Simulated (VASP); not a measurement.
# Mn (Im-3m) in VASP: further runs

Runs on Mn. Level: PBE. Tasks: single point.

Everything below comes from runs of VASP 6.6.1. Logs are shortened: lines on timing, memory, paths and dates and some standing lists are left out, and cuts for length are marked.

**1. Starting point**

It takes space group Im-3m (No. 229, cubic). Conventional cell: a = 3.081 Å, b = 3.081 Å, c = 3.081 Å, α = 90.00°, β = 90.00°, γ = 90.00°. Mn (site symmetry m-3m) is surrounded by 8 Mn at 2.67 Å.

This isn't the form of Mn at room conditions, which is a 58-atom cubic cell.

**2. Single point, PBE, collinear spin, ferromagnetic start**

File run.py:

```python
from ase.calculators.vasp import Vasp
from ase.dft.bandgap import bandgap
from ase.io import read

atoms = read('Mn.cif')
atoms.set_initial_magnetic_moments([4.0])
calc = Vasp(
    directory='calc',
    xc='pbe',
    pp='PBE',
    setups='recommended',
    prec='Accurate',
    encut=520,
    ediff=1e-07,
    ismear=0,
    sigma=0.05,
    lreal=False,
    lasph=True,
    nelm=150,
    algo='Normal',
    isif=2,
    lwave=False,
    lcharg=True,
    ispin=2,
    lorbit=11,
    lmaxmix=4,
    lelf=True,
    lvhar=True,
    kpts=[12, 12, 12],
    gamma=True,
)
atoms.calc = calc

print('energy (eV):', atoms.get_potential_energy())
print('free energy (eV):', atoms.get_potential_energy(force_consistent=True))
print('forces (eV/A):')
print(atoms.get_forces())
print('stress (eV/A^3, Voigt):', atoms.get_stress())
print('Fermi level (eV):', calc.get_fermi_level())
print('moment (muB):', atoms.get_magnetic_moment())
print('site moments (muB):', atoms.get_magnetic_moments())
gap, top, bottom = bandgap(calc)
print('band gap (eV):', gap, 'from (spin, k, band)', top, 'to', bottom)
```

File Mn.cif:

```cif
data_Mn
_cell_length_a 2.66822427
_cell_length_b 2.66822427
_cell_length_c 2.66822427
_cell_angle_alpha 109.47122063
_cell_angle_beta 109.47122063
_cell_angle_gamma 109.47122063
_space_group_name_H-M_alt 'P1'
_space_group_name_Hall 'P 1'
_space_group_IT_number 1
loop_
_space_group_symop_operation_xyz
'x,y,z'
loop_
_atom_site_label
_atom_site_type_symbol
_atom_site_symmetry_multiplicity
_atom_site_Wyckoff_symbol
_atom_site_fract_x
_atom_site_fract_y
_atom_site_fract_z
_atom_site_occupancy
Mn1 Mn 1 a 0.0000000000 0.0000000000 0.0000000000 1
```

Potentials or basis: VASP PAW PBE potentials, release 64 (Mn_pv).

Started as:

```
python run.py
```

Output:

```text
energy (eV): -8.33136965
free energy (eV): -8.33225878
forces (eV/A):
[[ 0. -0.  0.]]
stress (eV/A^3, Voigt): [6.16547534e-02 6.16547534e-02 6.16547534e-02 1.24830183e-11
 6.24150913e-12 6.24150913e-12]
Fermi level (eV): 6.98578302
moment (muB): 3.0708285
site moments (muB): [2.993]
band gap (eV): 0.0 from (spin, k, band) (None, None, None) to (None, None, None)
```

OUTCAR:

```text
ENCUT = 520.000000
   EDIFF = 1.00e-07
   GGA = PE
   PREC = Accurate
   ISIF = 2
   ISMEAR = 0
   ISPIN = 2
   LORBIT = 11
   NELM = 150
   LASPH = .TRUE.
   LREAL = .FALSE.

 ion  position               nearest neighbor table
   1  0.000  0.000  0.000-

  LATTYP: Found a body centered cubic cell.
 ALAT       =     3.0810000011

  Lattice vectors:

 A1 = (   2.6682242700,   0.0000000000,   0.0000000000)
 A2 = (  -0.8894080898,   2.5156259668,   0.0000000000)
 A3 = (  -0.8894080898,  -1.2578129830,   2.1785959939)

Analysis of symmetry for initial positions (statically):
=====================================================================
 Subroutine PRICEL returns:
 Original cell was already a primitive cell.

 Routine SETGRP: Setting up the symmetry group for a
 body centered cubic supercell.

 Subroutine GETGRP returns: Found 48 space group operations
 (whereof 48 operations were pure point group operations)
 out of a pool of 48 trial point group operations.

The static configuration has the point symmetry O_h .

Analysis of symmetry for dynamics (positions and initial velocities):
=====================================================================
 Subroutine PRICEL returns:
 Original cell was already a primitive cell.

 Routine SETGRP: Setting up the symmetry group for a
 body centered cubic supercell.

 Subroutine GETGRP returns: Found 48 space group operations
 (whereof 48 operations were pure point group operations)
 out of a pool of 48 trial point group operations.

The dynamic configuration has the point symmetry O_h .

Analysis of structural, dynamic, and magnetic symmetry:
=====================================================================
 Subroutine PRICEL returns:
 Original cell was already a primitive cell.

 Routine SETGRP: Setting up the symmetry group for a
 body centered cubic supercell.

 Subroutine GETGRP returns: Found 48 space group operations
 (whereof 48 operations were pure point group operations)
 out of a pool of 48 trial point group operations.

The overall configuration has the point symmetry O_h .

 Subroutine INISYM returns: Found 48 space group operations
 (whereof 48 operations are pure point group operations),
 and found     1 'primitive' translations

----------------------------------------------------------------------------------------

                                     Primitive cell

  volume of cell :      14.6233

  direct lattice vectors                    reciprocal lattice vectors
     2.668224270  0.000000000  0.000000000     0.374781090  0.132505125  0.229505609
    -0.889408090  2.515625967  0.000000000     0.000000000  0.397515375  0.229505609
    -0.889408090 -1.257812983  2.178595994     0.000000000  0.000000000  0.459011218

  length of vectors
     2.668224270  2.668224270  2.668224270     0.459011218  0.459011218  0.459011218

  position of ions in fractional coordinates (direct lattice)
     0.000000000  0.000000000  0.000000000

  ion indices of the primitive-cell ions
   primitive index   ion index
                 1           1

----------------------------------------------------------------------------------------

 KPOINTS: KPOINTS created by Atomic Simulation Env

Automatic generation of k-mesh.
 Grid dimensions read from file:
 generate k-points for:   12   12   12

 Generating k-lattice:

  Cartesian coordinates                     Fractional coordinates (reciprocal lattice)
     0.031231757  0.011042094  0.019125467     0.083333333  0.000000000  0.000000000
     0.000000000  0.033126281  0.019125467     0.000000000  0.083333333  0.000000000
     0.000000000  0.000000000  0.038250935     0.000000000  0.000000000  0.083333333

  Length of vectors
     0.038250935  0.038250935  0.038250935

  Shift w.r.t. Gamma in fractional coordinates (k-lattice)
     0.000000000  0.000000000  0.000000000

 Subroutine IBZKPT returns following result:
 ===========================================

 Found     72 irreducible k-points:
[... 72 lines left out ...]
   EDIFF  = 0.1E-06   stopping-criterion for ELM
   LREAL  =      F    real-space projection
   EDIFFG = 0.1E-05   stopping-criterion for IOM
   NSW    =      0    number of steps for IOM
   IBRION =     -1    ionic relax: 0-MD 1-quasi-New 2-CG
   NFREE  =      0    steps in history (QN), initial steepest desc. (CG)
   ISIF   =      2    stress and relaxation
   ISYM   =      2    0-nonsym 1-usesym 2-fastsym
   POTIM  = 0.5000    time-step for ionic-motion
   TEBEG  =    0.0;   TEEND  =   0.0 temperature during run
   PSTRESS=    0.0 pullay stress
   NELECT =      13.0000    total number of electrons
   NUPDOWN=      -1.0000    fix difference up-down
   EMIN   =  10.00;   EMAX   =-10.00  energy-range for DOS
   EFERMI =   0.00;   METHOD = LEGACY
   ISMEAR =     0;   SIGMA  =   0.05  broadening in eV -4-tet -1-fermi 0-gaus
   EFERMI_NEDOS =   21; number of points for ismear=-14 and -15
   IALGO  =     38    algorithm
   IMIX   =      4    mixing-type and parameters
     AMIX     =   0.40;   BMIX     =  1.00
     AMIX_MAG =   1.60;   BMIX_MAG =  1.00
  volume/ion in A,a.u.               =      14.62        98.68
  Fermi-wavevector in a.u.,A,eV,Ry     =   1.574131  2.974677 33.713725  2.477889
  Thomas-Fermi vector in A             =   2.675311
   LORBIT       =     11    0 simple, 1 ext, 2 COOP (PROOUT), +10 PAW based schemes
   GGA     = PE    functional components
   LHFCALC =     F    Hartree Fock is set to
   AEXX    =    0.0000 exact exchange contribution
   IVDW    =     0    specifies the selected vdW correction
   LEPSILON=     F    determine dielectric tensor
   LRPA    =     F    only Hartree local field effects (RPA)
 spin polarized calculation
 Gauss-broadening in eV      SIGMA  =   0.05
  energy-cutoff  :      520.00
  volume of cell :       14.62
 maximum number of plane-waves:       420
   NGX =  9   NGY =  9   NGZ =  9

 number of electron      12.9999990 magnetization       3.0708285

 Free energy of the ion-electron system (eV)
  ---------------------------------------------------
  ext. energy  EPLUGINS =         0.00000000
  ---------------------------------------------------
  free energy    TOTEN  =        -8.33225878 eV

  energy without entropy =       -8.33048052  energy(sigma->0) =       -8.33136965

 E-fermi :   6.9858     XC(G=0): -12.1657

 val. band max:        6.9770389116   @ k =   0.5000   0.5000   0.4167
 cond. band min:       6.9862801849   @ k =  -0.4167   0.4167   0.0833
 fundamental gap:      0.0092412733
 Fermi energy:         6.9857830154

 spin component 1

 k-point     1 :       0.0000    0.0000    0.0000
  band No.  band energies     occupation
      1     -41.8068      1.00000
      2     -41.8068      1.00000
      3     -41.8068      1.00000
      4      -0.4452      1.00000
      5       5.1777      1.00000
      6       5.1777      1.00000
      7       5.1777      1.00000
      8       6.3653      1.00000
      9       6.3653      1.00000
     10      28.0058      0.00000
     11      28.0058      0.00000
     12      28.0058      0.00000
[... 573 lines left out ...]
      1     -42.0539      1.00000
      2     -41.9173      1.00000
      3     -41.8344      1.00000
      4       3.3471      1.00000
      5       4.5705      1.00000
      6       5.1802      1.00000
      7       6.1509      1.00000
      8       7.1249      0.00004
      9       8.9596      0.00000
     10      13.3919      0.00000
     11      19.6758      0.00000
     12      23.6091      0.00000

 [... further k-points ...]

 spin component 2

 k-point     1 :       0.0000    0.0000    0.0000
  band No.  band energies     occupation
      1     -38.5834      1.00000
      2     -38.5834      1.00000
      3     -38.5833      1.00000
      4       0.1405      1.00000
      5       7.8894      0.00000
      6       7.8894      0.00000
      7       7.8894      0.00000
      8       9.4184      0.00000
      9       9.4184      0.00000
     10      28.1187      0.00000
     11      28.1187      0.00000
     12      28.1187      0.00000
[... 573 lines left out ...]
      1     -38.8614      1.00000
      2     -38.7057      1.00000
      3     -38.6146      1.00000
      4       5.1071      1.00000
      5       6.8857      0.99767
      6       7.0802      0.00379
      7       9.0414      0.00000
      8      10.0531      0.00000
      9      11.0560      0.00000
     10      15.2123      0.00000
     11      20.7066      0.00000
     12      24.3351      0.00000

 [... further k-points ...]

------------------------ aborting loop because EDIFF is reached ----------------------------------------

 total charge

# of ion       s       p       d       tot
------------------------------------------
    1        0.330   6.233   4.994  11.558

 magnetization (x)

# of ion       s       p       d       tot
------------------------------------------
    1       -0.005   0.004   2.994   2.993

  FORCE on cell =-STRESS in cart. coord.  units (eV):
  Direction    XX          YY          ZZ          XY          YZ          ZX
  --------------------------------------------------------------------------------------
  -------------------------------------------------------------------------------------
  Total       -0.9015950     -0.9015950     -0.9015950     -0.0000000     -0.0000000     -0.0000000
  in kB      -98.7818044    -98.7818044    -98.7818044     -0.0000000     -0.0000000     -0.0000000
  external PRESSURE =     -98.7818044 kB  Pullay stress =       0.0000000 kB

 VOLUME and BASIS-vectors are now :
 -----------------------------------------------------------------------------
  energy-cutoff  :      520.00
  volume of cell :       14.62
      direct lattice vectors                 reciprocal lattice vectors
     2.668224270  0.000000000  0.000000000     0.374781090  0.132505125  0.229505609
    -0.889408090  2.515625967  0.000000000     0.000000000  0.397515375  0.229505609
    -0.889408090 -1.257812983  2.178595994     0.000000000  0.000000000  0.459011218

 POSITION                                       TOTAL-FORCE (eV/Angst)
 -----------------------------------------------------------------------------------
      0.00000      0.00000      0.00000         0.000000     -0.000000      0.000000
 -----------------------------------------------------------------------------------
    total drift:                               -0.000000      0.000000     -0.000000

  FREE ENERGIE OF THE ION-ELECTRON SYSTEM (eV)
  ---------------------------------------------------
  free  energy   TOTEN  =        -8.3322587752 eV

  energy  without entropy=       -8.3304805167  energy(sigma->0) =       -8.33136965

 total charge

# of ion       s       p       d       tot
------------------------------------------
    1        0.330   6.233   4.994  11.558

 magnetization (x)

# of ion       s       p       d       tot
------------------------------------------
    1       -0.005   0.004   2.994   2.993
```

INCAR:

```text
ENCUT = 520.000000
SIGMA = 0.050000
EDIFF = 1.00e-07
ALGO = Normal
GGA = PE
PREC = Accurate
ISIF = 2
ISMEAR = 0
ISPIN = 2
LMAXMIX = 4
LORBIT = 11
NELM = 150
LASPH = .TRUE.
LCHARG = .TRUE.
LELF = .TRUE.
LVHAR = .TRUE.
LWAVE = .FALSE.
LREAL = .FALSE.
MAGMOM = 1*4.0000
```

Wall time 24 s (1 thread of Intel Xeon Platinum 8559C (Emerald Rapids), shared host); peak memory 0.14 GiB.

Results:

```yaml
Free_energy: -8.3323 eV
Pressure: -9.9 GPa
Band_gap_on_the_k_mesh: none (metal or under the smearing width)
Net_moment: 3.07 μB per cell
Site_moments: Mn +2.99 μB
Valence_electrons_inside_the_program's_atomic_spheres: Mn 11.56
```

Levels at points of the mesh, in eV from the Fermi level:
Spin up:
```csv
k point,band 6,band 7,band 8,band 9,band 10,band 11
"(0.00, 0.00, 0.00)",-1.81,-1.81,-0.62,-0.62,21.02,21.02
"(0.50, 0.00, 0.00)",-0.64,-0.47,0.26,0.42,5.85,15.45
"(0.50, 0.50, 0.50)",0.20,0.20,0.20,8.02,8.02,8.02
```
Spin down:
```
           k point  band 3  band 4  band 5  band 6  band 7  band 8
(0.00, 0.00, 0.00)  -45.57   -6.85    0.90    0.90    0.90    2.43
(0.50, 0.00, 0.00)  -45.57   -2.27   -0.22    0.73    2.37    2.67
(0.50, 0.50, 0.50)  -45.78   -1.64   -1.64    3.19    3.19    3.19
```

**3. Single point, PBE, collinear spin, ferromagnetic start**

File INCAR:

```
  ALGO = Fast
  EDIFF = 1E-7
  ENCUT = 550
  GGA = PE
  ISIF = 2
  ISMEAR = 0
  ISPIN = 2
  LASPH = True
  LCHARG = False
  LMAXMIX = 4
  LORBIT = 11
  LREAL = False
  LWAVE = False
  MAGMOM = 4
  NELM = 100
  PREC = Accurate
  SIGMA = 0.1
```

File KPOINTS:

```
k-points
0
Gamma
  12 12 12
```

File POSCAR:

```
Mn
1.0
   -1.5405000000      1.5405000000      1.5405000000
    1.5405000000     -1.5405000000      1.5405000000
    1.5405000000      1.5405000000     -1.5405000000
Mn
1
Direct
    0.0000000000      0.0000000000      0.0000000000
```

Potentials or basis: VASP PAW PBE potentials, release 64 (Mn_GW).

Started as:

```
cat potpaw_PBE.64/Mn_GW/POTCAR > POTCAR
mpirun -np 1 vasp_std > vasp.out
```

Wall time 89 s (1 thread of Intel Xeon Platinum 8375C at 2.90GHz (Ice Lake), shared host); peak memory 0.15 GiB.

Results (log left out):

- Free energy: -8.3235 eV
- Pressure: -10.1 GPa
- Band gap on the k mesh: none (metal or under the smearing width)
- Net moment: 3.09 μB per cell
- Site moments: Mn +3.00 μB
- Valence electrons inside the program's atomic spheres: Mn 5.89

Levels at points of the mesh, in eV from the Fermi level:
Spin up:
```tsv
k point	band 2	band 3	band 4	band 5	band 6	band 7	band 8	band 9
(0.00, 0.00, 0.00)	-1.83	-1.83	-1.83	-0.64	-0.64	21.05	21.05	21.05
(0.50, 0.00, 0.00)	-2.72	-0.66	-0.49	0.27	0.39	5.83	15.40	16.30
(0.50, 0.50, 0.50)	-3.75	0.17	0.17	0.17	7.97	7.97	7.97	13.44
```
Spin down:
| k point | band 1 | band 2 | band 3 | band 4 | band 5 |
| --- | --- | --- | --- | --- | --- |
| (0.00, 0.00, 0.00) | -6.82 | 0.90 | 0.90 | 0.90 | 2.42 |
| (0.50, 0.00, 0.00) | -2.26 | -0.22 | 0.75 | 2.35 | 2.65 |
| (0.50, 0.50, 0.50) | -1.65 | -1.65 | 3.18 | 3.18 | 3.18 |

**4. Single point, PBE, collinear spin, ferromagnetic start**

run.py, as its differences from that of step 2:

```diff
@@ -1,6 +1,11 @@
+from ase import Atoms
 from ase.calculators.vasp import Vasp
 from ase.dft.bandgap import bandgap
-from ase.io import read
 
-atoms = read('Mn.cif')
+atoms = Atoms(
+    ['Mn'],
+    cell=[[-1.5405, 1.5405, 1.5405], [1.5405, -1.5405, 1.5405], [1.5405, 1.5405, -1.5405]],
+    scaled_positions=[[0.0, 0.0, 0.0]],
+    pbc=True,
+)
 atoms.set_initial_magnetic_moments([4.0])
@@ -10,15 +15,15 @@
     pp='PBE',
-    setups='recommended',
+    setups={'base': 'minimal', 'Mn': '_GW'},
     prec='Accurate',
-    encut=520,
-    ediff=1e-07,
+    encut=550,
+    ediff=1e-06,
     ismear=0,
-    sigma=0.05,
+    sigma=0.1,
     lreal=False,
     lasph=True,
-    nelm=150,
-    algo='Normal',
+    nelm=100,
+    algo='Fast',
     isif=2,
     lwave=False,
-    lcharg=True,
+    lcharg=False,
     ispin=2,
@@ -26,6 +31,5 @@
     lmaxmix=4,
-    lelf=True,
-    lvhar=True,
     kpts=[12, 12, 12],
     gamma=True,
+    nbands=14,
 )
```

Started as:

```
python run.py
```

Wall time 5.2 min (1 thread of Intel Xeon Platinum 8375C at 2.90GHz (Ice Lake), shared host); peak memory 0.16 GiB.

The run converged. Its results:

- Free energy: -8.2860 eV
- Pressure: -34.5 GPa
- Band gap on the k mesh: none (metal or under the smearing width)
- Net moment: 1.48 μB per cell
- Site moments: Mn +1.48 μB
- Valence electrons inside the program's atomic spheres: Mn 5.86

Levels at points of the mesh, in eV from the Fermi level:
Spin up:
```tsv
k point	band 1	band 2	band 3	band 4	band 5	band 6	band 7	band 8
(0.00, 0.00, 0.00)	-6.81	-1.15	-1.15	-1.15	-0.18	-0.18	21.62	21.62
(0.50, 0.00, 0.00)	-3.41	-2.03	-0.13	-0.03	0.84	1.05	6.44	15.92
(0.50, 0.50, 0.50)	-3.25	-3.25	0.83	0.83	0.83	8.62	8.62	8.62
```
Spin down:
| k point | band 1 | band 2 | band 3 | band 4 | band 5 | band 6 |
| --- | --- | --- | --- | --- | --- | --- |
| (0.00, 0.00, 0.00) | -6.69 | 0.03 | 0.03 | 0.03 | 1.70 | 1.70 |
| (0.50, 0.00, 0.00) | -2.59 | -0.97 | 0.91 | 1.56 | 1.89 | 2.40 |
| (0.50, 0.50, 0.50) | -1.97 | -1.97 | 2.16 | 2.16 | 2.16 | 8.82 |

Caveat: the pressure on the cell as given is tens of GPa.
